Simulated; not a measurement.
**Cu: stiffness from a series of strains**

```yaml
crystal:
  lattice:
    - [0.00000, 1.80750, 1.80750]
    - [1.80750, 0.00000, 1.80750]
    - [1.80750, 1.80750, 0.00000]
  atoms:
    - { symbol: Cu, position: [0.00000, 0.00000, 0.00000] }
```

The cell is COD entry 5000216, as deposited and not checked against the literature; nothing was relaxed.

These are results of an electronic-structure code, DFT, PBE, all-electron LAPW, scalar-relativistic, not measurements.

Sampling and basis: a Γ-centred 19×19×19 k mesh, Fermi–Dirac smearing of 0.08 eV, basis error target 0.25 meV/atom, no spin polarisation.

The strain is applied along the Cartesian axes of the cell as listed (γ is the engineering shear, twice εxy = εyz = εzx). Fractional coordinates are held (clamped ions).

σ is the change of stress from the unstrained cell, whose pressure is 1.69 GPa (positive in compression); in σ tension is positive, so slopes are stress–strain coefficients at that pressure. In a metal the k mesh adds noise.

Only quantities that a quadratic follows smoothly over the whole series are listed; rougher ones are left out.

```csv
γ,σxy (GPa)
-0.0300,-2.19
-0.0200,-1.46
0.0000,0.00
0.0100,0.76
0.0200,1.57
0.0300,2.43
```

Task: Fit the series and read off the stiffness at zero strain.

Result: Least-squares fits y = p0 + p1 x + p2 x² to the rows give σxy (GPa): p1 = 76.6, p2 = 140. So C44 (clamped ions) = 77 GPa.

Task: One run, at γ = -0.0100, is withheld. Predict its row.

Result: The fits give -0.76; the run gave -0.74.

Cost: 7 timed runs behind this took 33 to 58 s of wall time each (median 50 s), on one thread of various Intel Xeon processors. Launch command of the longest: `dft run input.yaml --threads 1 --pin off --max-ram 3072MiB --backend cpu --events-out ev --progress --plain --runs-dir out`. The hosts were shared, and the program was a development build.
